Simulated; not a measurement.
**GdCu: single point with PBE**

Crystal: GdCu.

```
CELL_PARAMETERS angstrom
3.50200 0.00000 0.00000
0.00000 3.50200 0.00000
0.00000 0.00000 3.50200
ATOMIC_POSITIONS crystal
Gd 0.50000 0.50000 0.50000
Cu 0.00000 0.00000 0.00000
```

```yaml
Program: an electronic-structure code
Task: single point
Functional: PBE
Potentials_or_basis: built-in PAW
Cutoff: "420 eV (not typed: the program's choice for these potentials)"
k_mesh: 8 × 8 × 8
Occupations: fermi-dirac, width 0.05 eV
Spin: collinear spin, ferromagnetic start
Starting_moments: "[8.5, 2.1] μB"
```

The pressure is 0.5 GPa, the band gap on the k mesh is none (metal or under the smearing width) and the net moment is 7.14 μB per cell. The absolute moment is 7.16 μB per cell. The site moments are Gd +6.98; Cu +0.01 μB.

Levels at points of the mesh, in eV from the Fermi level:
Spin up:
| k point | band 19 | band 20 | band 21 | band 22 | band 23 | band 24 | band 25 | band 26 |
| --- | --- | --- | --- | --- | --- | --- | --- | --- |
| (0.00, 0.00, 0.00) | -2.86 | -2.86 | -2.86 | 0.14 | 0.14 | 4.75 | 4.75 | 4.75 |
| (0.00, 0.00, -0.50) | -2.84 | -2.84 | -2.71 | -2.00 | -0.04 | 1.52 | 1.52 | 4.75 |
| (0.00, -0.50, -0.50) | -3.14 | -2.59 | -2.16 | 0.60 | 0.91 | 0.91 | 3.23 | 3.23 |
| (-0.50, -0.50, -0.50) | -2.58 | -2.58 | -1.92 | -1.92 | -1.92 | 1.62 | 6.38 | 6.38 |
Spin down:
| k point | band 13 | band 14 | band 15 | band 16 | band 17 | band 18 |
| --- | --- | --- | --- | --- | --- | --- |
| (0.00, 0.00, 0.00) | -2.85 | -2.85 | 0.57 | 0.57 | 0.57 | 0.59 |
| (0.00, 0.00, -0.50) | -2.81 | -2.76 | -1.95 | 0.55 | 0.59 | 0.65 |
| (0.00, -0.50, -0.50) | -2.57 | -2.05 | 0.24 | 0.24 | 0.59 | 0.60 |
| (-0.50, -0.50, -0.50) | -2.55 | -1.50 | -1.50 | -1.50 | -0.17 | 0.60 |

Wall time 5 s on 2 threads of Arm Neoverse V1 (shared host), peak memory 0.4 GiB.

Caveat: spin-orbit coupling is left out, which moves the levels of the heavy elements; without U or exact exchange the f levels are misplaced, which can close gaps and shift moments and volumes. The state reached can hang on the start; a lower one may exist.
